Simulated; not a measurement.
TiSi: single point with PBEsol

The system is TiSi.

```
CELL_PARAMETERS angstrom
1.81618 -2.11762 0.00000
1.81618 2.11762 0.00000
0.00000 0.00000 3.80393
ATOMIC_POSITIONS crystal
Ti 0.52160 0.44955 0.95518
Si 0.98138 0.95999 0.49647
```

The cell comes from a database or a generator and needn't be the stable form of this composition.

The cell isn't the ideal one: atoms moved at random, drawn with an rms of 0.15 Å.

| Property | Result |
| --- | --- |
| Program | unnamed code |
| Task | single point |
| Functional | PBEsol |
| Potentials or basis | all-electron LAPW, scalar-relativistic |
| Cutoff | 251 eV (chosen from the basis error) |
| Basis error allowed | 0.001 eV/atom |
| k mesh | 10 × 10 × 7 |
| Occupations | tetrahedron |
| Spin | no spin polarisation |

| Property | Result |
| --- | --- |
| Pressure | -2.1 GPa |
| Largest force | 1.275 eV/Å |
| Band gap on the k mesh | none (metal or under the smearing width) |

Forces in eV/Å, atoms in the order of the input:
```
Ti  -0.351  0.124  1.220
Si   0.351 -0.124 -1.220
```

Stress tensor (GPa, compression positive):
```
-2.67  0.05 -1.31
 0.05 -2.63  1.23
-1.31  1.23 -1.08
```

Levels at points of the mesh, in eV from the Fermi level:
```csv
k point,band 9,band 10,band 11,band 12,band 13,band 14,band 15,band 16
"(0.00, 0.00, 0.00)",-11.67,-2.63,-1.37,-1.16,1.60,2.30,2.88,5.33
"(0.00, -0.50, 0.00)",-7.61,-6.28,-2.78,-0.87,1.60,2.30,4.26,4.51
"(-0.50, 0.00, 0.00)",-7.62,-6.27,-2.75,-0.88,1.60,2.30,4.26,4.52
"(-0.50, -0.50, 0.00)",-5.82,-3.79,-1.73,-1.21,-0.80,-0.08,2.61,3.66
```

Run time: 47 s on 1 thread of Arm Neoverse V2, on a shared host, peak memory 0.56 GiB.

Caveat: forces of over 1 eV/Å show positions far from the minimum, so gaps and moduli don't describe the material at rest; with tetrahedron occupations forces and stress needn't match the slope of the energy.
